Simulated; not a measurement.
# NbTe2 under changes of volume

One of the cells (28.563 Å³/atom); the others are scaled copies at fixed shape and fractional positions:

```
CELL_PARAMETERS angstrom
3.72046 0.00000 0.00000
-1.86023 3.22202 0.00000
0.00000 0.00000 7.14827
ATOMIC_POSITIONS crystal
Te 0.33333 0.66667 0.25437
Te 0.66667 0.33333 0.74563
Nb 0.00000 0.00000 0.00000
```

Measurements of this composition are mostly on another form, of space group No. 12.

* Program: an electronic-structure code
* Functional: PBEsol
* Potentials or basis: all-electron LAPW, scalar-relativistic
* Cutoff: 218 eV (chosen from the basis error)
* Basis error allowed: 0.002 eV/atom
* k mesh: 8 × 8 × 4
* Occupations: fermi-dirac, width 0.05 eV
* Spin: no spin polarisation

| volume (Å³/atom) | energy over the lowest point (meV/atom) | pressure (GPa) | largest force (eV/Å) |
| --- | --- | --- | --- |
| 26.849 | ? | ? | ? |
| 27.421 | 0.00 | -0.4 | 0.355 |
| 27.992 | 4.71 | -2.1 | 0.103 |
| 28.563 | 14.86 | -3.5 | 0.131 |
| 29.134 | 29.86 | -4.8 | 0.349 |
| 29.706 | 49.21 | -5.9 | 0.551 |
| 30.277 | 72.42 | -7.0 | 0.739 |

Q: What does the run at 26.849 Å³/atom give?

A: Energy over the lowest point 1.38 meV/atom; pressure 1.4 GPa; largest force 0.627 eV/Å.

Worked out: A Birch-Murnaghan fit of order 3 (a polynomial in V^(-2/3)) to the other rows has its minimum at 27.26 Å³/atom, just outside them, with B0 = V·E''(V) = 84 GPa and B' = 4.4 at fixed shape and positions, which overstates the stiffness. It gives 1.37 meV/atom at 26.849 Å³/atom, against the run's 1.38, and -dE/dV = 1.3 GPa, against 1.4.

Energies are extrapolated to zero smearing.

Caveats: this functional lacks dispersion, which binds the layers, so the pressure and a relaxed spacing across them are unreliable.

Cost: 7 timed runs behind this (PBEsol single point; inputs of 3 atoms) needed 15 to 19 s of wall time each (median 17 s), on 2 threads of Intel Xeon at 2.7 GHz. Launch command: `dft run input.yaml --threads 2 --pin off --max-ram 6144MiB --backend cpu --events-out ev --progress --plain --runs-dir out`. The hosts were shared, and the program was a development build.
